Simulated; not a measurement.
Structure: K₂MgH₄ (started from an entry of an open crystallographic database) with hydrogen sites as listed, at its r2SCAN minimum. The symmetry is I4/mmm (No. 139, tetragonal); a = 4.011 Å, c = 13.533 Å in the conventional setting, 15.55 Å³ an atom. K has 9 H at 2.80–2.84 Å; Mg has 6 H at 2.00–2.01 Å; H has 1 Mg at 2.00 Å and 5 K at 2.82–2.84 Å; H has 2 Mg at 2.01 Å and 4 K at 2.80 Å.

```cif
data_structure
_symmetry_space_group_name_H-M 'I4/mmm'
_symmetry_Int_Tables_number 139
_cell_length_a 4.0112
_cell_length_b 4.0112
_cell_length_c 13.5326
_cell_angle_alpha 90.000
_cell_angle_beta 90.000
_cell_angle_gamma 90.000
_cell_volume 217.73
loop_
_atom_site_label
_atom_site_type_symbol
_atom_site_symmetry_multiplicity
_atom_site_Wyckoff_symbol
_atom_site_fract_x
_atom_site_fract_y
_atom_site_fract_z
_atom_site_occupancy
K1 K 4 e 0.00000 0.00000 0.35591 1
Mg1 Mg 2 a 0.00000 0.00000 0.00000 1
H1 H 4 e 0.00000 0.00000 0.14779 1
H2 H 4 c 0.00000 0.50000 0.00000 1
```

3 runs of a plane-wave code on this cell differ in the functional (and in the settings that go with it). Levels are in eV from each run's valence top; v1 is the last filled band, c1 the first empty one.

Run A, mean stress +0.2 GPa (compression positive):

| point | v4 | v3 | v2 | v1 | c1 | c2 |
| --- | --- | --- | --- | --- | --- | --- |
| Γ | -5.09 | -1.73 | -0.71 | 0.00 | 6.40 | 6.92 |
| X | -1.91 | -1.91 | -1.88 | -1.30 | 5.35 | 6.22 |
| P | -1.91 | -1.91 | -1.88 | -1.30 | 5.66 | 5.79 |

Run B, mean stress +0.2 GPa (compression positive):

| point | v4 | v3 | v2 | v1 | c1 | c2 |
| --- | --- | --- | --- | --- | --- | --- |
| Γ | -5.15 | -1.76 | -0.74 | 0.00 | 7.14 | 7.65 |
| X | -1.94 | -1.94 | -1.92 | -1.32 | 6.08 | 6.96 |
| P | -1.94 | -1.94 | -1.91 | -1.33 | 6.40 | 6.52 |

Run C, mean stress +0.6 GPa (compression positive):

| point | v4 | v3 | v2 | v1 | c1 | c2 |
| --- | --- | --- | --- | --- | --- | --- |
| Γ | -4.61 | -1.57 | -0.65 | 0.00 | 5.33 | 5.72 |
| X | -1.75 | -1.72 | -1.72 | -1.16 | 4.28 | 5.13 |
| P | -1.74 | -1.72 | -1.72 | -1.17 | 4.57 | 4.72 |

Problem. Match the runs to PBE, HSE06, PBE0.

Solution. A is HSE06, B is PBE0, C is PBE. In order of the gap: PBE 3.50, HSE06 4.51, PBE0 5.23 eV.

Calculated for a static, non-magnetic cell.

The stress of a hybrid is loosely converged in these runs.

Wall time of the runs with 7 atoms in the input: PBE band structure, 8 s on 2 threads; PBE relaxation, 18 s on 2 threads; r2SCAN relaxation, 19 s on 2 threads; HSE06 single point, 1.8 min on one NVIDIA H100 GPU, with 2 threads; PBE0 single point, 3.5 min on one NVIDIA H100 GPU, with 2 threads. They ran on 2 threads of AMD EPYC 7R13 (Zen 3), plus one NVIDIA H100 GPU for 2 of the runs. The times give a sense of scale, and aren't a controlled comparison. The hosts were shared with other jobs. The program was a development build.
